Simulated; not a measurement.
Crystal: K2PdC2.

```
Pd K C
1.0
     5.11818    0.00000    0.00000
    -2.55909    4.43248    0.00000
     0.00000    0.00000    5.25814
Pd K C
1 2 2
Cartesian
  0.0000 0.0000 0.0000
  0.0000 2.9550 1.4712
  2.5591 1.4775 3.7869
  0.0000 0.0000 1.9971
  0.0000 0.0000 3.2611
```

The cell comes from a database or a generator and needn't be the stable form of this composition.

| Property | Result |
| --- | --- |
| Program | unnamed code |
| Task | single point |
| Functional | PBE |
| Potentials or basis | built-in PAW |
| Cutoff | 420 eV (not typed: the program's choice for these potentials) |
| k mesh | 6 × 6 × 5 |
| Occupations | fermi-dirac, width 0.05 eV |
| Spin | no spin polarisation |

On this cell: pressure 1.1 GPa; largest force 0.327 eV/Å; band gap on the k mesh 1.83 eV, indirect (least direct gap 1.84 eV).

The same run follows on a disturbed copy (atoms moved at random, drawn with an rms of 0.05 Å):

```
CELL_PARAMETERS angstrom
5.11818 0.00000 0.00000
-2.55909 4.43248 0.00000
0.00000 0.00000 5.25814
ATOMIC_POSITIONS crystal
Pd 0.00918 0.00617 0.99654
K 0.32929 0.66220 0.28646
K 0.65630 0.33178 0.71645
C 0.00010 0.00090 0.37772
C 0.00321 0.00441 0.62276
```

**Question.** What does the disturbed cell give?

**Answer.** The energy moves by +5.5 meV/atom; pressure 0.5 GPa; largest force 1.608 eV/Å; band gap on the k mesh 1.77 eV, indirect (least direct gap 1.78 eV).

Forces in eV/Å, atoms in the order of the input:
```
Pd  -0.214 -0.124  0.422
K    0.012  0.060 -0.031
K    0.134  0.051  0.011
C    0.083  0.057  1.205
C   -0.015 -0.044 -1.607
```

Stress tensor (GPa, compression positive):
```
 0.95  0.10 -0.01
 0.10  0.91 -0.02
-0.01 -0.02 -0.37
```

Caveats: odd divisions of the mesh miss points on the zone boundary, where band edges often lie, so the gap on the mesh can be too wide.

A k mesh can miss the band edges.

Timing: of two timed runs behind this (PBE single point; inputs of 5 atoms), the shorter needed 2.1 s of wall time and the longer 9.3 s, on 2 threads of Intel Xeon at 2.7 GHz. Launch command: `dft run input.yaml --threads 2 --pin off --max-ram 5120MiB --backend cpu --events-out ev --progress --plain --runs-dir out`. The hosts were shared, so the times are rough. The program was a development build.
